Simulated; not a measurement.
Crystal: LaTe.

```
La Te
1.0
     0.00000    3.21800    3.21800
     3.21800    0.00000    3.21800
     3.21800    3.21800    0.00000
La Te
1 1
Direct
  0.00000 0.00000 0.00000
  0.50000 0.50000 0.50000
```

Base run:

```yaml
Program: an electronic-structure code
Functional: LDA
Potentials_or_basis: built-in PAW
Cutoff: "420 eV (not typed: the program's choice for these potentials)"
k_mesh: 7 × 7 × 7
Occupations: fermi-dirac, width 0.05 eV
Spin: no spin polarisation
```

Its results: band gap on the k mesh none (metal or under the smearing width); pressure -2.5 GPa.

**Question.** The run is repeated on the same cell with these changes: hubbard terms from none to La f U = 4 eV; hubbard projectors from none to ortho-atomic (the default). What comes out?

**Answer.** Band gap on the k mesh none (metal or under the smearing width); pressure -2.0 GPa.

Caveats: spin-orbit coupling is left out, which moves the levels of the heavy elements; the PAW data sets come from PBE, with cores solved anew for the run's functional, which leaves a small shift of forces and pressure; the magnetic or orbital state may not be the lowest (some runs); U without spin polarisation on a metal has little footing (some runs); the U is typed as a test and isn't derived for this compound (some runs).

Wall-clock times with 2 atoms in the input: LDA band structure, 3.9 s; LDA+U band structure, 5.2 s. They ran on 2 threads of Arm Neoverse V2. Launch command: `dft run input.yaml --threads 2 --pin off --max-ram 5632MiB --backend cpu --events-out ev --progress --plain --runs-dir out`. This isn't a like-for-like benchmark. The hosts were shared, and the program was a development build.
